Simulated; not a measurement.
# CaMn2As2 (P-3m1): settings compared, part 2 of 2

Earlier steps stand in the parts before.

**4. Band structure, PBE, non-collinear spin, ferromagnetic start, spin-orbit coupling**

The input, input.yaml:

```yaml
crystal:
  lattice:
    - [4.0003377127, 0.0, 0.0]
    - [-2.0001688564, 3.4643940829, 0.0]
    - [0.0, 0.0, 6.995535]
  atoms:
    - { symbol: As, position: [0.3333333333, 0.6666666667, 0.270901] }
    - { symbol: As, position: [0.6666666667, 0.3333333333, 0.729099] }
    - { symbol: Mn, position: [0.6666666667, 0.3333333333, 0.384131], spin: 3.999, spin_axis: [2.828, 2.828, 0.0] }
    - { symbol: Mn, position: [0.3333333333, 0.6666666667, 0.615869], spin: 3.999, spin_axis: [2.828, 2.828, 0.0] }
    - { symbol: Ca, position: [0.0, 0.0, 0.0] }
hamiltonian:
  xc: pbe
  pseudopotentials: { kind: paw_fr }
magnetization:
  noncollinear: true
  spin_orbit: true
kpoints:
  mp_grid: { grid: [6, 6, 3] }
  band_path:
    path:
      - [[0.0, 0.0, 0.0], [0.5, 0.0, 0.0], [0.3333333333, 0.3333333333, 0.0], [0.0, 0.0, 0.0], [0.0, 0.0, 0.5], [0.5, 0.0, 0.5], [0.3333333333, 0.3333333333, 0.5], [0.0, 0.0, 0.5]]
      - [[0.5, 0.0, 0.5], [0.5, 0.0, 0.0]]
      - [[0.3333333333, 0.3333333333, 0.0], [0.3333333333, 0.3333333333, 0.5]]
    npoints: 14
scf:
  occupations: { method: fermi_dirac, width: 0.05 }
  n_extra_bands: 12
output:
  forces: true
  stress: true
  eigenvalues: true
  fatbands: true
  write_density: true
  write_potential: true
  elf: true
  volumetric_format: npy
```

Run with:

```sh
$ dft run input.yaml --threads 2 --pin off --max-ram 5632MiB --backend cpu --events-out ev --progress --plain --runs-dir out
```

It took 2.4 min on 2 threads of Intel Xeon 6975P-C (Granite Rapids), shared host; peak memory 1.6 GiB.

Results (log left out):

```
Free energy            : -19329.7453 eV
Pressure               : -0.3 GPa
Largest force          : 0.036 eV/Å
Band gap on the k mesh : none (metal or under the smearing width)
Net moment             : 5.30 μB per cell
Absolute moment        : 5.89 μB per cell
```

Forces in eV/Å, atoms in the order of the input:
```
As   0.000  0.000  0.018
As   0.000  0.000 -0.018
Mn  -0.001  0.000  0.036
Mn   0.001  0.000 -0.036
Ca   0.000  0.000  0.000
```

Stress tensor (GPa, compression positive):
```
-0.16  0.00  0.00
 0.00 -0.16  0.00
 0.00  0.00 -0.55
```

Levels at the corners of the path, in eV from the Fermi level:
```csv
point,band 67,band 68,band 69,band 70,band 71,band 72,band 73,band 74,band 75,band 76
Γ,-0.31,0.84,0.84,1.11,1.12,1.12,1.86,1.90,2.09,2.25
M,-0.97,-0.84,-0.68,-0.46,-0.31,0.01,0.73,0.74,1.05,1.06
K,-1.15,-0.84,-0.54,-0.54,-0.15,0.30,0.30,0.92,0.97,1.02
Γ,-0.31,0.84,0.84,1.11,1.12,1.12,1.86,1.90,2.09,2.25
A,-0.13,0.17,0.92,0.92,1.08,1.08,1.14,1.46,1.58,1.58
L,-1.09,-0.75,-0.49,-0.49,-0.05,0.35,0.58,0.98,1.11,1.37
H,-1.22,-0.74,-0.14,-0.10,-0.09,-0.04,-0.04,0.57,0.88,1.29
A,-0.13,0.17,0.92,0.92,1.08,1.08,1.14,1.46,1.58,1.58
L,-1.09,-0.75,-0.49,-0.49,-0.05,0.35,0.58,0.98,1.11,1.37
M,-0.97,-0.84,-0.68,-0.46,-0.31,0.01,0.73,0.74,1.05,1.06
K,-1.15,-0.84,-0.54,-0.54,-0.15,0.30,0.30,0.92,0.97,1.02
H,-1.22,-0.74,-0.14,-0.10,-0.09,-0.04,-0.04,0.57,0.88,1.29
```

Moments on the atoms (μB; x, y, z):
```
As  -0.02 -0.02  0.00
As  -0.02 -0.02  0.00
Mn   1.74  1.74  0.00
Mn   1.74  1.74  0.00
Ca   0.00  0.00  0.00
```

Caveat: only a ferromagnetic start was run, and an antiferromagnetic order may lie lower in energy; the thresholds are loose for stress.

**5. Band structure, LDA, collinear spin, ferromagnetic start**

Changes to input.yaml since step 4:

```diff
@@ -8,13 +8,12 @@
     - { symbol: As, position: [0.6666666667, 0.3333333333, 0.729099] }
-    - { symbol: Mn, position: [0.6666666667, 0.3333333333, 0.384131], spin: 3.999, spin_axis: [2.828, 2.828, 0.0] }
-    - { symbol: Mn, position: [0.3333333333, 0.6666666667, 0.615869], spin: 3.999, spin_axis: [2.828, 2.828, 0.0] }
+    - { symbol: Mn, position: [0.6666666667, 0.3333333333, 0.384131], spin: 4.0 }
+    - { symbol: Mn, position: [0.3333333333, 0.6666666667, 0.615869], spin: 4.0 }
     - { symbol: Ca, position: [0.0, 0.0, 0.0] }
 hamiltonian:
-  xc: pbe
-  pseudopotentials: { kind: paw_fr }
+  xc: lda
+  pseudopotentials: { kind: paw }
 magnetization:
-  noncollinear: true
-  spin_orbit: true
+  spin_polarized: true
 kpoints:
-  mp_grid: { grid: [6, 6, 3] }
+  mp_grid: { grid: [8, 8, 4] }
   band_path:
```

Run with:

```sh
$ dft run input.yaml --threads 2 --pin off --max-ram 5632MiB --backend cpu --events-out ev --progress --plain --runs-dir out
```

It took 18 s on 2 threads of Intel Xeon 6975P-C (Granite Rapids), shared host; peak memory 0.78 GiB.

Results (log left out):

- Free energy: -19004.4334 eV
- Pressure: -8.8 GPa
- Largest force: 0.597 eV/Å
- Band gap on the k mesh: none (metal or under the smearing width)
- Net moment: 4.76 μB per cell
- Absolute moment: 5.27 μB per cell
- Site moments: As -0.08; Mn +2.30; Ca -0.01 μB

Forces in eV/Å, atoms in the order of the input:
```
As   0.000  0.000  0.597
As   0.000  0.000 -0.597
Mn   0.000  0.000  0.248
Mn   0.000  0.000 -0.248
Ca   0.000  0.000  0.000
```

Stress tensor (GPa, compression positive):
```
-8.76  0.00  0.00
 0.00 -8.76  0.00
 0.00  0.00 -8.91
```

Levels at the corners of the path, in eV from the Fermi level:
Spin up:
| point | band 35 | band 36 | band 37 | band 38 | band 39 | band 40 | band 41 | band 42 |
| --- | --- | --- | --- | --- | --- | --- | --- | --- |
| Γ | -0.85 | 0.97 | 0.97 | 1.89 | 2.02 | 2.35 | 2.35 | 2.81 |
| M | -0.98 | -0.86 | -0.79 | -0.72 | -0.15 | 1.14 | 2.75 | 4.23 |
| K | -1.32 | -0.95 | -0.95 | -0.36 | -0.36 | 1.05 | 3.92 | 4.13 |
| Γ | -0.85 | 0.97 | 0.97 | 1.89 | 2.02 | 2.35 | 2.35 | 2.81 |
| A | -0.91 | 0.31 | 1.15 | 1.15 | 1.72 | 1.72 | 3.03 | 3.40 |
| L | -0.94 | -0.92 | -0.90 | -0.58 | 0.73 | 1.51 | 2.15 | 3.63 |
| H | -1.37 | -1.01 | -1.01 | 0.08 | 0.08 | 0.70 | 3.27 | 3.27 |
| A | -0.91 | 0.31 | 1.15 | 1.15 | 1.72 | 1.72 | 3.03 | 3.40 |
| L | -0.94 | -0.92 | -0.90 | -0.58 | 0.73 | 1.51 | 2.15 | 3.63 |
| M | -0.98 | -0.86 | -0.79 | -0.72 | -0.15 | 1.14 | 2.75 | 4.23 |
| K | -1.32 | -0.95 | -0.95 | -0.36 | -0.36 | 1.05 | 3.92 | 4.13 |
| H | -1.37 | -1.01 | -1.01 | 0.08 | 0.08 | 0.70 | 3.27 | 3.27 |
Spin down:
| point | band 29 | band 30 | band 31 | band 32 | band 33 | band 34 | band 35 | band 36 | band 37 | band 38 |
| --- | --- | --- | --- | --- | --- | --- | --- | --- | --- | --- |
| Γ | -2.36 | -2.36 | -0.31 | -0.31 | 0.85 | 1.04 | 1.04 | 2.03 | 2.19 | 2.19 |
| M | -2.44 | -2.04 | -0.74 | -0.45 | -0.05 | 0.48 | 0.54 | 0.86 | 1.10 | 1.12 |
| K | -2.65 | -2.65 | -0.83 | -0.30 | 0.14 | 0.14 | 0.76 | 0.92 | 0.92 | 1.32 |
| Γ | -2.36 | -2.36 | -0.31 | -0.31 | 0.85 | 1.04 | 1.04 | 2.03 | 2.19 | 2.19 |
| A | -2.16 | -2.16 | -0.13 | -0.13 | 0.85 | 0.85 | 0.85 | 1.34 | 1.88 | 1.88 |
| L | -2.29 | -2.21 | -0.49 | -0.49 | -0.14 | 0.17 | 0.78 | 0.91 | 1.18 | 1.22 |
| H | -2.36 | -2.36 | -0.74 | -0.28 | -0.11 | -0.11 | 0.67 | 1.07 | 1.07 | 1.65 |
| A | -2.16 | -2.16 | -0.13 | -0.13 | 0.85 | 0.85 | 0.85 | 1.34 | 1.88 | 1.88 |
| L | -2.29 | -2.21 | -0.49 | -0.49 | -0.14 | 0.17 | 0.78 | 0.91 | 1.18 | 1.22 |
| M | -2.44 | -2.04 | -0.74 | -0.45 | -0.05 | 0.48 | 0.54 | 0.86 | 1.10 | 1.12 |
| K | -2.65 | -2.65 | -0.83 | -0.30 | 0.14 | 0.14 | 0.76 | 0.92 | 0.92 | 1.32 |
| H | -2.36 | -2.36 | -0.74 | -0.28 | -0.11 | -0.11 | 0.67 | 1.07 | 1.07 | 1.65 |

Caveat: the magnetic or orbital state may not be the lowest; only a ferromagnetic start was run, and an antiferromagnetic order may lie lower in energy; the PAW data sets come from PBE, with cores solved anew for the run's functional, which leaves a small shift of forces and pressure.
